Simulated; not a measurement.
# TeAs, space group Fm-3m: a surface slab

Program: the Python package of the program (0.2.0).

At the Python prompt:
```pycon
>>> import dft as az
>>> from ase import Atoms
>>> from ase.build import surface
>>> import numpy as np
>>> atoms = Atoms(
...     ["Te", "As"],
...     scaled_positions=[
...         (0.5, 0.5, 0.5),
...         (0.0, 0.0, 0.0),
...     ],
...     cell=[
...         (0.0, 2.967667, 2.967667),
...         (2.967667, 0.0, 2.967667),
...         (2.967667, 2.967667, 0.0),
...     ],
...     pbc=True,
... )
>>> slab = surface(atoms, (1, 0, 0), 2, vacuum=6.0)
>>> slab.pbc = True
>>> print(slab.get_chemical_formula(), "area {:.3f} A^2, cell height {:.2f} A".format(np.linalg.norm(np.cross(slab.cell[0], slab.cell[1])), slab.cell[2, 2]))
As2Te2 area 15.254 A^2, cell height 17.14 A
>>> def common(structure):
...     return (
...         az.Crystal.from_ase(structure).calculation()
...         .functional("pbesol")
...         .occupations(az.OccupationsMethod.FERMI_DIRAC, width=0.1)
...     )
...
>>> model = (
...     common(slab)
...     .kpoints(5, 5, 1)
...     .electric_field(axis=3, dipole_correction=True)
...     .potential()
...     .forces()
... )
>>> done = model.run(threads=1)
DeckWarning: basis.ecutwfc = 420 eV, auto-derived from the records' recommended cutoffs: set by Te (normal level)
RunWarning: efield: at this solve's end the planar-averaged density reaches 2.39e-5 e/Å³ inside the ramp window [0.8917, 0.1083] (bound 1e-5 e/Å³); the window's nearer edge stands 4.14 Å from this solve's nearest atom along the axis. Its work functions, free energy, forces, stress, dipole, levels and responses can be [...]
RunWarning: The output density's exchange-correlation potential varies sharply where the density is thin. Do not read a vacuum level from v_tot or v_xc, or from such a field of the output density. On a cell that repeats whose density bears no net charge and no dipole along the vacuum's axis use v_es (v_loc + v_h of [...]
>>> report = done.report
>>> report["free_energy_ev"]
-23427.231087982735
>>> print(f"slab free energy {report['free_energy_ev']:.4f} eV, Fermi level {report['fermi_energy_ev']:.3f} eV")
slab free energy -23427.2311 eV, Fermi level 1.308 eV
>>> face = report["work_function"]
>>> print("work function (eV), upper and lower face:", *(round(face[k], 3) for k in ("phi_plus_ev", "phi_minus_ev") if face.get(k) is not None))
work function (eV), upper and lower face: 4.609 4.789
>>> print(f"dipole {face['dipole_moment_e_ang']:+.4f} e A")
dipole +0.0152 e A
>>> bulk = common(atoms).kpoints(7, 7, 7).run(threads=1).report
>>> excess = report["free_energy_ev"] - bulk["free_energy_ev"] * len(slab) / len(atoms)
>>> area = np.linalg.norm(np.cross(slab.cell[0], slab.cell[1]))
>>> print(f"mean surface energy {excess / (2 * area) * 16.02177:.3f} J/m^2 ({1000 * excess / (2 * area):.1f} meV/A^2)")
mean surface energy 0.787 J/m^2 (49.1 meV/A^2)
>>> print("z (A) and force along z (eV/A)")
z (A) and force along z (eV/A)
>>> for site, force in sorted(zip(done.lattice.sites, report["forces_ev_ang"]), key=lambda pair: pair[0].position_ang[2]):
...     print(f"{site.symbol:3s} {site.position_ang[2]:8.3f} {force[2]:9.4f}")
...
As     6.000    1.2054
Te     7.713   -1.1389
As     9.427    1.1520
Te    11.140   -1.2185
```

What to keep in mind:
- Total energies depend on the potentials; only differences at equal settings carry meaning. A total without «per atom» is that of the whole cell that was run.
- The density doesn't vanish in the vacuum (a short gap or a low cutoff), which blurs the vacuum level.
- Only differences from the Fermi energy are physical; the zero of the scale is a convention.
- This cell is a computed structure, which may not be the phase found in nature.
- Warnings are shown shortened and without file and line.
- The slab is thin and cut from the structure as given; a cut can leave two unlike or polar faces, and the surface energy is then their mean. Miller indices refer to the vectors of the cell as typed, and the lattice isn't relaxed for this functional, so relaxation and surface energy can hold strain.
- Run time: 6.2 s on 1 thread of Arm Neoverse V2 (shared host), peak memory 0.53 GiB.
